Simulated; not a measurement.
# AgO: a single-point run

Wanted: a converged single-point run for AgO, and a check of what comes out. The structure is shown as the input types it.

Program: an electronic-structure code. Level of theory: DFT, PBEsol, all-electron LAPW, scalar-relativistic. These are calculated values, not measurements.

### 1 Starting point

The structure is cubic, space group F-43m (No. 216). The conventional cell has a = 4.816 Å, b = 4.816 Å, c = 4.816 Å, α = 90.00°, β = 90.00°, γ = 90.00°. Around Ag (site symmetry -43m) lie 4 O at 2.09 Å. O (site symmetry -43m) is surrounded by 4 Ag at 2.09 Å.

Structure file:

```
Ag O
1.0
     0.00000    2.40800    2.40800
     2.40800    0.00000    2.40800
     2.40800    2.40800    0.00000
Ag O
1 1
Direct
  0.00000 0.00000 0.00000
  0.75000 0.75000 0.75000
```

### 2 Running it

input.yaml

```yaml
crystal:
  lattice:
    - [0.0, 2.408, 2.408]
    - [2.408, 0.0, 2.408]
    - [2.408, 2.408, 0.0]
  atoms:
    - { symbol: Ag, position: [0.0, 0.0, 0.0] }
    - { symbol: O, position: [0.75, 0.75, 0.75] }
kpoints:
  mp_grid: { grid: [9, 9, 9] }
  band_path:
    path:
      - [0.0, 0.0, 0.0]
      - [-0.5, -0.5, 0.0]
      - [-0.375, -0.375, 0.25]
      - [-0.375, 0.0, 0.375]
      - [0.0, 0.0, 0.0]
      - [0.0, 0.0, 0.5]
      - [-0.5, -0.25, 0.25]
      - [-0.5, -0.5, 0.0]
    npoints: 5
scf:
  occupations: { method: fermi_dirac, width: 0.02 }
  max_iter: 50
hamiltonian:
  xc: pbesol
  pseudopotentials: { kind: all_electron, lapw: { basis_error: 0.0005 } }
output:
  forces: true
  stress: true
  eigenvalues: true
total_charge: -6
```

The run is started by

```console
> dft run input.yaml --threads 1 --pin off --max-ram 2048MiB --backend cpu --events-out ev --progress --plain --runs-dir out
```

**Question.** How will this run end, and is anything wrong with its input?

The program finished normally. It gives a pressure of 180 GPa, which is large; a structure far from rest gives such values too, whatever the setting.

The suspect setting: total_charge is -6. The typed charge changes the electron count, so this is no longer the system that was meant.

The test: delete total_charge (the default then holds).

Run times: of two timed runs behind this (inputs of 2 atoms), the shorter took 7.2 s of wall time and the longer 9.4 s, on one thread of AMD EPYC 9R45 (Zen 5). The hosts were shared, and the program was a development build.
